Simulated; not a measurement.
# Si (diamond): from the first guess to the electronic structure

Task: find the zero-pressure cell of Si (diamond) and describe its electrons. Whether the element takes this structure at low temperature is a separate question.

Method: DFT LDA, scalar-relativistic, plane waves, PAW.

**Measured values to compare with.**

Silicon, diamond-cubic phase (Si-I, Fd-3m): measured properties

Q: What are the lattice dimensions?
A: X-ray diffraction at room temperature on 99.999% pure silicon compressed in helium gives a zero-pressure volume of 20.021 ± 0.001 Å³ per atom from a Vinet fit [2]. A Birch–Murnaghan fit to the same data gives about 0.01 Å³ less [2], so the choice of equation outweighs the quoted error. EXAFS on a reference crystal gives a Si–Si distance of 2.355 ± 0.003 Å [8]. A static calculation omits zero-point expansion, which enlarges the volume by roughly 0.5%; thermal expansion up to room temperature adds much less.

Q: How stiff is the crystal?
A: Phonon imaging of an undoped [100] platelet at ambient conditions gives C₁₁ = 165.7, C₁₂ = 63.9 and C₄₄ = 79.5 GPa, from a fit that leaves out the undetected fast transverse mode [6]. At 7.75 GPa the constants are 196.9, 104 and 80 GPa [6]. The ambient set implies a bulk modulus near 98 GPa, the usual value. The Vinet fit gives 101.5 ± 0.3 GPa with a pressure derivative of 3.43 ± 0.05 [2]; this derivative is unusually low (about 4.2 is usual), and since the two parameters are correlated, they are best used together. For the third-order combination C₁₁₁ + 2C₁₁₂, phonon imaging gives −1860 GPa, beside −1854 and −1729 GPa quoted from earlier experiments [6].

Q: What is the band gap?
A: The indirect optical gap is 1.1230 ± 0.0023 eV at 293 K, measured by transmittance on a non-irradiated, high-resistivity phosphorus-doped crystal [1]. It is the intercept of a straight line fitted to the square root of the absorption coefficient between 1.2 and 1.3 eV [1], so it still contains phonon and exciton energies. Electron–phonon coupling places the gap below that of a static lattice: zero-point motion lowers it by roughly 0.06 eV, and warming to room temperature by roughly another 0.05 eV.

Q: What other spectroscopic values are there?
A: Second-derivative ellipsometry at room temperature places the E₁ and E₂ critical points at 3.4 and 4.3 eV; the silicon wafer lay under a suboxide layer, and the source assigns both features to the wafer [4]. The refractive index, derived from reflectance, is 3.476 ± 0.014 at 1543 nm and 3.441 ± 0.025 at 2140 nm [3]. At 2504 and 3011 nm it is 3.31 and 3.30, each ± 0.16 [3]; this apparent drop lies within the error and should not be read as dispersion. The Raman line of a silicon substrate beneath ReS₂ lies at 520.7 cm⁻¹ at room temperature [5]. In photoemission from clean p-type Si(100), the Si 2p level lies 98.90 ± 0.05 eV below the valence-band edge, which was found by linear extrapolation [7].

Q: Up to what pressure does this phase persist?
A: On compression in helium at room temperature, diffraction peaks of the β-tin and Imma phases appear at 13.1 GPa, alongside those of the diamond phase [2]. This is an onset on loading, and the equilibrium transition pressure may be lower.

Sources

[1] "Influence of radiation damage on the absorption of near-infrared light in silicon" (2019, arXiv:1905.03874)
[2] "Quasi-hydrostatic equation of state of silicon up to 1 megabar at ambient temperature" (2019, doi:10.1038/s41598-019-51931-1)
[3] "Tunable Optical Coherence Tomography in the Infrared Range Using Visible Photons" (2017, arXiv:1710.02343)
[4] "Investigation of physical and electrical properties of a suboxide layer at Si/Si-hexafluoride interface" (2024, doi:10.1038/s41598-024-63377-1)
[5] "Raman vibrational spectra of bulk to monolayer ReS2 with lower symmetry" (2015, arXiv:1502.02835)
[6] "Equation of State, Stability, Anisotropy and Nonlinear Elasticity of Diamond-Cubic (ZB) Silicon by Phonon Imaging at High Pressure" (2010, arXiv:1007.2730)
[7] "Effects of Annealing Ambient on the Characteristics of LaAlO3 Films Grown by Atomic Layer Deposition" (2017, doi:10.1186/s11671-017-1889-z)
[8] "High resolution scanning tunnelling microscopy and extended x-ray-absorption fine structure study of the (533) silicide structure on Cu(001)" (2013, arXiv:1308.2076)

The values used for the comparison:

“Enhanced near-infrared absorber: two-step fabricated structured black silicon and its device application”, 2018, pmc:6179974 reports, for a bulk crystal of Si at 300 K: band gap 1.12 eV (indirect).

The results are compared with them further down.

### Step 1. The system as given

The structure is cubic, space group Fd-3m (No. 227). Conventional cell: a = 5.430 Å, b = 5.430 Å, c = 5.430 Å, α = 90.00°, β = 90.00°, γ = 90.00°. Si (site symmetry -43m) is surrounded by 4 Si at 2.35 Å.

As a file:

```
CELL_PARAMETERS angstrom
0.00000 2.71500 2.71500
2.71500 0.00000 2.71500
2.71500 2.71500 0.00000
ATOMIC_POSITIONS crystal
Si 0.50000 0.50000 0.50000
Si 0.75000 0.75000 0.75000
```

### Step 2. The first run

The input, input.yaml:

```yaml
crystal:
  lattice:
    - [0.0, 2.715, 2.715]
    - [2.715, 0.0, 2.715]
    - [2.715, 2.715, 0.0]
  atoms:
    - { symbol: Si, position: [0.5, 0.5, 0.5] }
    - { symbol: Si, position: [0.75, 0.75, 0.75] }
basis:
  ecutwfc: 420
  ecutrho_ratio: 4
kpoints:
  mp_grid: { grid: [14, 14, 14] }
hamiltonian:
  xc: lda
scf:
  occupations: { method: gaussian, width: 0.05 }
output:
  forces: true
  stress: true
  eigenvalues: true
```

What it wrote, shortened:

```text
Warning: RAYON_NUM_THREADS=4 ignored (pool sized by the plan → 4); use --threads N
[...]
Pseudopotentials: kind: paw
Pseudopotential: Si, paw, valence charge 4, recommended cutoff 420 eV (normal), Si.paw
Functional definition: SPW92
[...]
Crystal: 2 atoms, lattice volume = 40.026 Å³
Basis set: ecut = 420 eV, 749 PW (Γ)
Bands: 8, of which v1, the nominal top of the filled ones, is band 4 counted from 1 (3 counted from 0)
Symmetry: 48 space group operations
Space group: Fd-3m (ITA 227), of the structure as read, at distance tolerance 3.4e-5 Å
k-points: 104 of 2744
[...]
SCF iter   1: F=—  HF=-1217.294621 eV  |F-HF|=—  |Δ(HF+E_count)|=         —  Δρ=4.28e-3  dr2=4.34e-3  ethr=1.77e-3  ⟨swp⟩=6.0  Hψ=7400  notcnv=0
[...]
SCF iter   6: F=-1217.293882 eV  HF=-1217.293882 eV  |F-HF|=1.61e-11  |Δ(HF+E_count)|=   8.11e-9  Δρ=2.45e-7  dr2=2.60e-11  ethr=3.37e-10  ⟨swp⟩=2.1  Hψ=3028  notcnv=0
[...]
SCF converged after 6 iterations
Free energy (F): -1217.293882 eV
[...]
E sigma→0 (E₀):  -1217.293882 eV
Fermi energy:    6.288294 eV
[...]
--- Forces (eV/Å), atoms counted from 1 ---
  atom   1  Si     0.00000000     0.00000000     0.00000000
  atom   2  Si    -0.00000000     0.00000000    -0.00000000
[...]
--- Stress (GPa, compression-positive) ---
       -1.447054      -0.000000      -0.000000
       -0.000000      -1.447054      -0.000000
       -0.000000       0.000000      -1.447054
  P = ⅓ Tr σ = -1.4471 GPa (-14.471 kbar)
--- Band table (eV; the first three rows and the last of 104) ---
  k-point 0: bands = ["-5.9126", "6.0548", "6.0548", "6.0548", "8.5812", "8.5812", "8.5812", "9.2396"]
[...]
```

It took 1.1 s on 4 threads of an x86-64 CPU, shared host; peak memory 0.43 GiB.

This gives: volume 20.013 Å³/atom, pressure -1.45 GPa, mesh gap 0.47 eV.

### Step 3. Stepping to 19.820 Å³/atom

input.yaml, as its differences from that of step 2:

```diff
@@ -2,5 +2,5 @@
   lattice:
-    - [0.0, 2.715, 2.715]
-    - [2.715, 0.0, 2.715]
-    - [2.715, 2.715, 0.0]
+    - [0.0, 2.7062412119, 2.7062412119]
+    - [2.7062412119, 0.0, 2.7062412119]
+    - [2.7062412119, 2.7062412119, 0.0]
   atoms:
```

What it wrote, shortened:

```text
Warning: RAYON_NUM_THREADS=4 ignored (pool sized by the plan → 4); use --threads N
[...]
[... 3 set-up lines as earlier in the session ...]
[...]
Crystal: 2 atoms, lattice volume = 39.640 Å³
Basis set: ecut = 420 eV, 749 PW (Γ)
Bands: 8, of which v1, the nominal top of the filled ones, is band 4 counted from 1 (3 counted from 0)
[... 2 set-up lines as earlier in the session ...]
k-points: 104 of 2744
[...]
SCF iter   1: F=—  HF=-1217.297070 eV  |F-HF|=—  |Δ(HF+E_count)|=         —  Δρ=4.24e-3  dr2=4.20e-3  ethr=1.77e-3  ⟨swp⟩=6.0  Hψ=7433  notcnv=0
[...]
SCF iter   6: F=-1217.296298 eV  HF=-1217.296298 eV  |F-HF|=4.77e-12  |Δ(HF+E_count)|=   7.24e-9  Δρ=1.96e-7  dr2=1.16e-11  ethr=2.88e-10  ⟨swp⟩=2.1  Hψ=3061  notcnv=0
[...]
SCF converged after 6 iterations
Free energy (F): -1217.296298 eV
[...]
E sigma→0 (E₀):  -1217.296298 eV
Fermi energy:    6.381728 eV
[...]
--- Forces (eV/Å), atoms counted from 1 ---
  atom   1  Si     0.00000000    -0.00000000     0.00000000
  atom   2  Si     0.00000000    -0.00000000     0.00000000
[...]
--- Stress (GPa, compression-positive) ---
       -0.553620      -0.000000      -0.000000
       -0.000000      -0.553620      -0.000000
       -0.000000       0.000000      -0.553620
  P = ⅓ Tr σ = -0.5536 GPa (-5.536 kbar)
--- Band table (eV; the first three rows and the last of 104) ---
  k-point 0: bands = ["-5.8772", "6.1567", "6.1567", "6.1567", "8.6873", "8.6873", "8.6873", "9.4524"]
[...]
```

Run time: 1.3 s. Hardware: 4 threads of an x86-64 CPU, shared host; peak memory 0.4 GiB.

This gives: volume 19.820 Å³/atom, pressure -0.55 GPa, gap on the mesh 0.45 eV.

### Step 4. Next volume: 19.705 Å³/atom

input.yaml, as its differences from that of step 3:

```diff
@@ -2,5 +2,5 @@
   lattice:
-    - [0.0, 2.7062412119, 2.7062412119]
-    - [2.7062412119, 0.0, 2.7062412119]
-    - [2.7062412119, 2.7062412119, 0.0]
+    - [0.0, 2.70101301, 2.70101301]
+    - [2.70101301, 0.0, 2.70101301]
+    - [2.70101301, 2.70101301, 0.0]
   atoms:
```

What it wrote, shortened:

```text
Warning: RAYON_NUM_THREADS=4 ignored (pool sized by the plan → 4); use --threads N
[...]
[... 3 set-up lines as earlier in the session ...]
[...]
Crystal: 2 atoms, lattice volume = 39.410 Å³
Basis set: ecut = 420 eV, 749 PW (Γ)
Bands: 8, of which v1, the nominal top of the filled ones, is band 4 counted from 1 (3 counted from 0)
[... 2 set-up lines as earlier in the session ...]
k-points: 104 of 2744
[...]
SCF iter   1: F=—  HF=-1217.297477 eV  |F-HF|=—  |Δ(HF+E_count)|=         —  Δρ=4.22e-3  dr2=4.13e-3  ethr=1.77e-3  ⟨swp⟩=6.0  Hψ=7440  notcnv=0
[...]
SCF iter   6: F=-1217.296704 eV  HF=-1217.296704 eV  |F-HF|=1.36e-12  |Δ(HF+E_count)|=   5.81e-9  Δρ=1.72e-7  dr2=6.13e-12  ethr=2.27e-10  ⟨swp⟩=2.1  Hψ=3008  notcnv=0
[...]
SCF converged after 6 iterations
Free energy (F): -1217.296704 eV
[...]
E sigma→0 (E₀):  -1217.296704 eV
Fermi energy:    6.438001 eV
[...]
--- Forces (eV/Å), atoms counted from 1 ---
  atom   1  Si     0.00000000     0.00000000     0.00000000
  atom   2  Si     0.00000000    -0.00000000    -0.00000000
[...]
--- Stress (GPa, compression-positive) ---
       -0.000775       0.000000       0.000000
        0.000000      -0.000775      -0.000000
       -0.000000       0.000000      -0.000775
  P = ⅓ Tr σ = -0.0008 GPa (-0.008 kbar)
--- Band table (eV; the first three rows and the last of 104) ---
  k-point 0: bands = ["-5.8558", "6.2181", "6.2181", "6.2181", "8.7511", "8.7511", "8.7511", "9.5806"]
[...]
```

Run time: 1.3 s. Hardware: 4 threads of an x86-64 CPU, shared host; peak memory 0.43 GiB.

Result: volume 19.705 Å³/atom, pressure 0.00 GPa, gap on the mesh 0.44 eV.

### Step 5. The volume search in one table

```csv
step,level,mesh,relaxed,volume (Å³/atom),pressure (GPa)
2,LDA,14×14×14,nothing,20.013,-1.45
3,LDA,14×14×14,nothing,19.820,-0.55
4,LDA,14×14×14,nothing,19.705,0.00
```

The cell before and after:

| cell as typed | before | after | change |
| --- | --- | --- | --- |
| a (Å) | 3.840 | 3.820 | -0.5 % |
| b (Å) | 3.840 | 3.820 | -0.5 % |
| c (Å) | 3.840 | 3.820 | -0.5 % |
| volume (Å³/atom) | 20.013 | 19.705 | -1.5 % |
| shortest distance (Å) | 2.351 | 2.339 | -0.5 % |
| space group | Fd-3m | Fd-3m | same |

### Step 6. A single point with the electronic structure

input.yaml, as its differences from that of step 4:

```diff
@@ -13,2 +13,7 @@
   mp_grid: { grid: [14, 14, 14] }
+  band_path:
+    path:
+      - [[0.0, 0.0, 0.0], [0.5, 0.0, 0.5], [0.625, 0.25, 0.625]]
+      - [[0.375, 0.375, 0.75], [0.0, 0.0, 0.0], [0.5, 0.5, 0.5], [0.5, 0.25, 0.75], [0.5, 0.0, 0.5]]
+    npoints: 14
 hamiltonian:
@@ -21 +26,4 @@
   eigenvalues: true
+  populations: true
+  dos: { projected: true, de: 0.02, nscf_kmesh: { grid: [21, 21, 21] } }
+  bader: true
```

What it wrote:

```text
Warning: RAYON_NUM_THREADS=4 ignored (pool sized by the plan → 4); use --threads N
Engine: dft, x86_64-unknown-linux-gnu
[... 3 set-up lines as earlier in the session ...]
  exchange = slater_x
  correlation = pw_c
Crystal: 2 atoms, lattice volume = 39.410 Å³
Basis set: ecut = 420 eV, 749 PW (Γ)
Bands: 8, of which v1, the nominal top of the filled ones, is band 4 counted from 1 (3 counted from 0)
[... 2 set-up lines as earlier in the session ...]
k-points: 104 of 2744
Non-local potential: Si, projectors of the file, l = 0: 2, l = 1: 2, l = 2: 2
PAW form: soft (Blöchl's): semilocal exchange-correlation on the pseudo side does not see the compensation charge
PAW frozen core: Si, regenerated for the run's functional, and the local potential with it (the file was generated under x = pbe(κ = 0.804, μ = 0.2195149727645171), c = pbe(β = 0.06672455060314922))
PAW one-centre angular grid: Si, 110 points (default); XC on 64 Gauss nodes
Initial density: superposition of atomic densities (neutral atoms: chi_scale 0, normalization atom), corrected by the library's trained network
Initial wavefunctions: pseudopotential atomic-orbital guess
Functional: x = slater, c = lda
SCF iter   1: F=—  HF=-1217.297477 eV  |F-HF|=—  |Δ(HF+E_count)|=         —  Δρ=4.22e-3  dr2=4.13e-3  ethr=1.77e-3  ⟨swp⟩=6.0  Hψ=7440  notcnv=0
preconditioner: auto → none  [insulator: Δε(μ)=0.453 eV  Ē_g=9.482 eV  σ=0.050 eV  W_gap=1.00  n_scr=8 (ndim 8)  ℏωp=16.7 eV  f_vac=0.000  D(μ)=0.00/eV (n_scr^D=0)  ε∞_Penn≈4.1]
SCF iter   2: F=—  HF=-1217.296873 eV  |F-HF|=—  |Δ(HF+E_count)|=   6.04e-4  Δρ=1.96e-3  dr2=8.71e-4  ethr=5.17e-5  ⟨swp⟩=1.6  Hψ=1789  notcnv=0
SCF iter   3: F=—  HF=-1217.296705 eV  |F-HF|=—  |Δ(HF+E_count)|=   1.67e-4  Δρ=8.39e-5  dr2=2.41e-6  ethr=1.09e-5  ⟨swp⟩=1.3  Hψ=925  notcnv=0
SCF iter   4: F=—  HF=-1217.296704 eV  |F-HF|=—  |Δ(HF+E_count)|=   1.41e-6  Δρ=2.44e-5  dr2=2.52e-7  ethr=3.01e-8  ⟨swp⟩=2.1  Hψ=1248  notcnv=0
iter 5 did not close the SCF: its close was put off for the readings that it lacked (scf_convergence_deferred on its scf_iter line)
SCF iter   5: F=-1217.296704 eV  HF=-1217.296704 eV  |F-HF|=8.32e-9  |Δ(HF+E_count)|=   8.74e-8  Δρ=7.69e-6  dr2=1.82e-8  ethr=3.15e-9  ⟨swp⟩=2.0  Hψ=1248  notcnv=0
SCF iter   6: F=-1217.296704 eV  HF=-1217.296704 eV  |F-HF|=1.36e-12  |Δ(HF+E_count)|=   5.81e-9  Δρ=1.72e-7  dr2=6.13e-12  ethr=2.27e-10  ⟨swp⟩=2.1  Hψ=3008  notcnv=0
SCF 1 converged in 6 iterations: F = -1217.296704 eV  dr2 = 6.13e-12
NSCF: frozen V_eff on 86 k-points
NSCF: frozen V_eff on 286 k-points
SCF converged after 6 iterations
Free energy (F): -1217.296704 eV
Harris-Foulkes:  -1217.296704 eV  (|F-HF|=1.36e-12)
Internal energy: -1217.296704 eV  (E = F + TS)
E sigma→0 (E₀):  -1217.296704 eV
Fermi energy:    6.438001 eV
--- Per-component energies (eV) ---
  E_band       = 8.790203
  E_kinetic    = 81.464771
  E_local      = -55.916124  (includes V_loc(G=0)·N_el)
  E_nonlocal   = 54.268676
  E_hartree    = 14.685926
  E_xc         = -109.859889
  E_vxc        = -94.574035  (∫ρ·V_xc dr)
  E_paw        = -972.363876  (= ΣΔE_a)
  E_vpaw       = -5.824957  (= ΣTr[D̂ρ^β])
  E_aug_tail   = 0.000011  (compensation charges beyond the density's cutoff)
  E_ewald      = -229.744860
  E_core_change = 0.168661  (= ΣΔE_core)
  E_smearing   = -0.000000  (= −TS)
  E_closure    = 0.000000  (closes the sum)
  Σ components = -1217.296704   (vs F -1217.296704, Δ=0.00e0)
--- Forces (eV/Å), atoms counted from 1 ---
  atom   1  Si     0.00000000     0.00000000     0.00000000
  atom   2  Si     0.00000000    -0.00000000     0.00000000
  max |Σ_I F_I| component: 3.99e-17 eV/Å
--- Stress (GPa, compression-positive) ---
       -0.000775       0.000000      -0.000000
        0.000000      -0.000775       0.000000
       -0.000000      -0.000000      -0.000775
  P = ⅓ Tr σ = -0.0008 GPa (-0.008 kbar)
--- Band table (eV; the first three rows and the last of 104) ---
  k-point 0: bands = ["-5.8558", "6.2181", "6.2181", "6.2181", "8.7511", "8.7511", "8.7511", "9.5806"]
  k-point 1: bands = ["-5.7880", "5.5422", "6.1075", "6.1075", "8.8077", "8.9131", "8.9131", "10.0742"]
  k-point 2: bands = ["-5.5860", "4.2609", "5.8548", "5.8548", "8.6168", "9.2794", "9.2794", "11.2346"]
  k-point 103: bands = ["-1.4909", "-1.4909", "2.3159", "2.3159", "9.8699", "9.8699", "11.7711", "11.7711"]
--- Löwdin populations: 2 sites ---
  site symbol       q [e]
     0     Si      3.9635
     1     Si      3.9635
  spilling = 0.009128 (of n_electrons = 8.000000)
--- Bader charges: 2 sites ---
  site symbol  charge [e]  shift [e]
     0     Si     -0.0001     0.0000
     1     Si      0.0001     0.0000
  estimated error of the sums over rays = 9.8e-5 e
```

Run time: 13 s. Hardware: 4 threads of an x86-64 CPU, shared host; peak memory 0.44 GiB.

This gives: volume 19.705 Å³/atom, pressure 0.00 GPa, gap on the mesh 0.44 eV.

From the band file, the three levels under and over the Fermi level at the path's corners (eV, zero at the valence-band top):

```csv
point,filled,empty
Γ,0.00 0.00 0.00,2.53 2.53 2.53
X,-7.87 -2.89 -2.89,0.58 0.58
U,-7.28 -4.40 -2.46,1.08
K,-7.28 -4.40 -2.46,1.08
L,-7.07 -1.21 -1.21,1.48 3.29 3.29
W,-7.70 -3.94 -3.94,
```

Empty levels over 3.4 eV, where the set of bands solved is no longer complete, are left out.

Highest filled and lowest empty level along the path:

```csv
distance (1/Å),highest filled (eV),lowest empty (eV)
0.00,0.00,2.53
0.25,-0.66,2.08
0.50,-1.64,1.27
0.75,-2.39,0.66
1.00,-2.81,0.44
1.19,-2.89,0.58
1.28,-2.86,0.62
1.37,-2.78,0.71
1.46,-2.67,0.84
1.54,-2.52,1.02
1.66,-2.26,1.31
1.93,-1.52,2.17
2.19,-0.74,2.93
2.46,-0.21,2.95
2.72,-0.01,2.56
2.95,-0.11,2.59
3.17,-0.50,2.26
3.38,-0.88,1.85
3.60,-1.13,1.57
3.82,-1.21,1.48
3.99,-1.40,2.11
4.17,-1.96,2.82
4.34,-2.73,3.22
4.52,-3.52,3.75
4.68,-3.93,4.00
4.80,-3.78,2.91
4.93,-3.49,1.87
5.05,-3.14,1.05
5.18,-2.91,0.61
```

The density of states, summed over windows 1 eV wide (valence-band top at zero):

```csv
from,to,total,Si 3p,Si 3s
-7,-6,0.90,0.51,0.38
-6,-5,0.39,0.23,0.16
-5,-4,0.57,0.47,0.10
-4,-3,1.06,0.95,0.10
-3,-2,1.39,1.31,0.07
-2,-1,1.12,1.07,0.03
-1,0,0.34,0.33,0.01
0,1,0.12,0.07,0.04
1,2,0.71,0.41,0.19
2,3,1.37,0.80,0.33
```

Below -7 eV the file holds 1.4 more states, down to its end at -10 eV.

### Step 7. Summary of results

| quantity | value |
| --- | --- |
| space group | Fd-3m (No. 227) |
| conventional cell | a = 5.402 Å, b = 5.402 Å, c = 5.402 Å, α = 90.00°, β = 90.00°, γ = 90.00° |
| volume | 19.705 Å³/atom |
| pressure | 0.00 GPa |
| gap | 0.44 eV on the path, indirect |

What this shows: Over the 3 runs shown the cell moved from 20.01 to 19.71 Å³/atom, a change of -1.5 %, where the pressure is zero within 0.01 GPa. It has an indirect gap of 0.44 eV on the path (valence top at Γ, conduction bottom between Γ and X); the top 1 eV of the valence band is led by Si 3p (98 % of the projected weight), the lowest 1 eV of the conduction band by Si 3p (68 % of the projected weight, then Si 3s with 32 %). It is the Kohn-Sham gap of a semilocal functional; such gaps usually fall short of measured ones. A measured gap of Si is 1.12 eV (indirect; 300 K; “Enhanced near-infrared absorber: two-step fabricated structured black silicon and its device application”, 2018, pmc:6179974); the calculated 0.44 eV misses it by -60.4 %.
